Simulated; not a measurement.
## Two states of CuF2

```yaml
crystal:
  lattice:
    - [4.20685, 0.00000, 3.29947]
    - [0.00000, 4.54267, 0.00000]
    - [4.97855, 0.00000, -3.29947]
  atoms:
    - { symbol: Cu, position: [0.00000, 0.00000, 0.00000] }
    - { symbol: Cu, position: [0.50000, 0.00000, 0.50000] }
    - { symbol: Cu, position: [0.00000, 0.50000, 0.50000] }
    - { symbol: Cu, position: [0.50000, 0.50000, 0.00000] }
    - { symbol: F, position: [0.17200, 0.30000, 0.12800] }
    - { symbol: F, position: [0.67200, 0.30000, 0.62800] }
    - { symbol: F, position: [0.32800, 0.80000, 0.87200] }
    - { symbol: F, position: [0.82800, 0.80000, 0.37200] }
    - { symbol: F, position: [0.32800, 0.70000, 0.37200] }
    - { symbol: F, position: [0.82800, 0.70000, 0.87200] }
    - { symbol: F, position: [0.17200, 0.20000, 0.62800] }
    - { symbol: F, position: [0.67200, 0.20000, 0.12800] }
```

The numbers come from plane-wave PAW DFT: r2SCAN, with U_eff = 4.39 eV on Cu d (all-electron-ortho-atomic projectors), 500 eV, 4×4×3 Γ-centred k points, gaussian occupations (width 0.1667 eV). Nothing was relaxed.

State A: Cu1 up, Cu2 down, Cu3 up, Cu4 down (collinear spin). State B: Cu1 up, Cu2 up, Cu3 up, Cu4 up (collinear spin).

Problem. Compare the two self-consistent states.

Solution. State A is lower by 6.0 meV an atom at zero smearing.

| state | free energy (meV/atom) | largest moment in a small sphere (μB) | net moment (μB/cell) | gap on mesh (eV) | pressure (GPa) | largest force (eV/Å) |
| --- | --- | --- | --- | --- | --- | --- |
| A | 0.0 | 0.82 | 0.00 | 3.62 | 0.0 | 0.20 |
| B | 6.0 | 0.83 | 4.00 | 3.12 | 0.2 | 0.21 |

Origin: a database entry at a rescaled volume. Caveats: wide smearing; an odd or shifted mesh can miss the band edges, so this level's true gap may be smaller.

Of two timed runs behind this (inputs of 12 atoms), the shorter needed 2.5 min of wall time and the longer 2.8 min, on 2 threads (processor not recorded). Launch command: `dft run input.yaml --threads 2 --pin off --max-ram 5120MiB --backend cpu --events-out ev --progress --plain --runs-dir out`. The program was a development build.
